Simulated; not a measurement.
**Stress against strain in Te**

```xyz
3
Lattice="4.2341 -2.3712 0.0000 4.2341 2.3712 0.0000 -0.1305 0.0000 3.9573" Properties=species:S:1:pos:R:3 pbc="T T T"
Te    5.6364    0.0000    2.6712
Te    2.7013    0.0000    1.2861
Te    0.0000    0.0000    0.0000
```

Atoms are numbered in the order listed.

The cell comes from COD entry 1533530, which wasn't checked; take it as a given geometry.

No spin–orbit coupling, which matters for the heavy atoms here.

The calculation used DFT, PBE, all-electron LAPW, scalar-relativistic.

The runs use a Γ-centred 8×8×8 k mesh, Fermi–Dirac smearing of 0.05 eV, basis error target 1 meV/atom, no spin polarisation.

The strain is applied along the Cartesian axes of the cell as listed (the other components stay zero). Fractional coordinates are held (clamped ions).

σ is the change of stress from the unstrained cell, whose pressure is 9.42 GPa (positive in compression); in σ tension is positive, so slopes are stress–strain coefficients at that pressure. In a metal the k mesh adds noise.

Only quantities that a quadratic follows smoothly over the whole series are listed; rougher ones are left out.

```csv
εxx = εyy,σzz (GPa),σxx (GPa)
-0.0300,-4.51,-9.16
-0.0200,-2.88,-5.74
-0.0100,-1.37,-2.70
0.0000,0.00,0.00
0.0200,2.27,4.69
0.0300,3.21,6.72
```

Q: Fit the series and read off the stiffness at zero strain.

A: Least-squares fits y = p0 + p1 x + p2 x² to the rows give σzz (GPa): p1 = 129, p2 = -710; σxx (GPa): p1 = 263, p2 = -1400. So C13 + C23 = 129 GPa and C11 + C12 = 263 GPa, for these axes.

Q: One run, at εxx = εyy = 0.0100, is withheld. Predict its row.

A: The fits give 1.21, 2.53; the run gave 1.21, 2.45.

Timing: 7 timed runs behind this (inputs of 3 atoms) took 45 s to 2.8 min of wall time each (median 1.9 min), on one thread of Arm Neoverse N1 or Intel Xeon 6975P-C (Granite Rapids), where recorded. Launch command of the longest: `dft run input.yaml --threads 1 --pin off --max-ram 4096MiB --backend cpu --events-out ev --progress --plain --runs-dir out`. Some hosts were shared, so the times are rough. The program was a development build.
